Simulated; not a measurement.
# BiPd: structure and electronic properties

One table from this session's results is given with a row withheld; the runs are named, their logs left out.

Method: DFT PBEsol, scalar-relativistic, plane waves, PAW.

## The structure to begin with

Symmetry: P6_3/mmc, No. 194, hexagonal system. The conventional cell has a = 4.230 Å, b = 4.230 Å, c = 5.690 Å, α = 90.00°, β = 90.00°, γ = 120.00°. Around Bi (site symmetry -6m2) lie 6 Pd at 2.83 Å. Pd (site symmetry -3m) is surrounded by 6 Bi at 2.83 Å and 2 Pd at 2.85 Å.

Structure file:

```cif
data_structure
_symmetry_space_group_name_H-M 'P6_3/mmc'
_symmetry_Int_Tables_number 194
_cell_length_a 4.2300
_cell_length_b 4.2300
_cell_length_c 5.6900
_cell_angle_alpha 90.000
_cell_angle_beta 90.000
_cell_angle_gamma 120.000
_cell_volume 88.17
loop_
_atom_site_label
_atom_site_type_symbol
_atom_site_symmetry_multiplicity
_atom_site_Wyckoff_symbol
_atom_site_fract_x
_atom_site_fract_y
_atom_site_fract_z
_atom_site_occupancy
Bi1 Bi 2 c 0.33333 0.66667 0.25000 1
Pd1 Pd 2 a 0.00000 0.00000 0.00000 1
```

The structure comes from the Crystallography Open Database.

Set-up of the first run:

(A quick probe on a coarse mesh, which set the mesh and smearing, is not shown.)

Contents of input.yaml:

```yaml
crystal:
  lattice:
    - [4.2300011007, 0.0, 0.0]
    - [-2.1150005504, 3.6632884113, 0.0]
    - [0.0, 0.0, 5.69]
  atoms:
    - { symbol: Bi, position: [0.3333333333, 0.6666666667, 0.25] }
    - { symbol: Bi, position: [0.6666666667, 0.3333333333, 0.75] }
    - { symbol: Pd, position: [0.0, 0.0, 0.0] }
    - { symbol: Pd, position: [0.0, 0.0, 0.5] }
basis:
  ecutwfc: 420
kpoints:
  mp_grid: { grid: [12, 12, 8] }
hamiltonian:
  xc: pbesol
scf:
  occupations: { method: gaussian, width: 0.1 }
output:
  forces: true
  stress: true
  eigenvalues: true
  write_density: true
  write_potential: true
  elf: true
  volumetric_format: npy
relax:
  adjacent_minimum: "off"
  f_tol: 0.005
  max_steps: 80
  cell: { stress_tol: 0.05 }
```

Command:

```
dft run input.yaml --threads 1 --pin off --max-ram 2560MiB --backend cpu --events-out ev --progress --plain --runs-dir out
```

Steps of the session up to this table: The relaxation; Bands, states and charges; The cell scaled to 0.97 of its volume; Point at V/V0 = 1.03; The cell scaled to 0.94 of its volume; Volume × 1.06.

One table of the session follows, with a row left open; its other results are not shown here.

It belongs to the step «Fit of the equation of state». 

```
volume (Å³/atom)  energy above the lowest point (meV/atom)  pressure (GPa)
          20.786                                      29.6            7.59
          21.450                                         ?               ?
          22.113                                       0.0            0.00
          22.777                                       6.2           -2.90
          23.440                                      23.3           -5.32
```

Estimate the missing values for volume (Å³/atom) = 21.450.

Worked estimate for «energy above the lowest point (meV/atom)». A straight line through the neighbours (20.786, 29.6) and (22.113, 0.0) gives 29.6 + (0.0 − 29.6) × (21.450 − 20.786) / (22.113 − 20.786) = 14.8; a parabola fitted to 3 rows on both sides gives 7.8.

As computed: energy above the lowest point (meV/atom): 7.0; pressure (GPa): 3.45. In «energy above the lowest point (meV/atom)» the line misses by +7.8 and the parabola by +0.8.

Wall times with 4 atoms in the input, where recorded: PBEsol fixed-volume relaxation (4 runs), 29 to 37 s each; PBEsol single point (2 runs), 3.6 to 75 s each; PBEsol cell relaxation, 77 s. They ran on one thread of Arm Neoverse V2. This isn't a like-for-like benchmark. The hosts were shared, and the program was a development build.
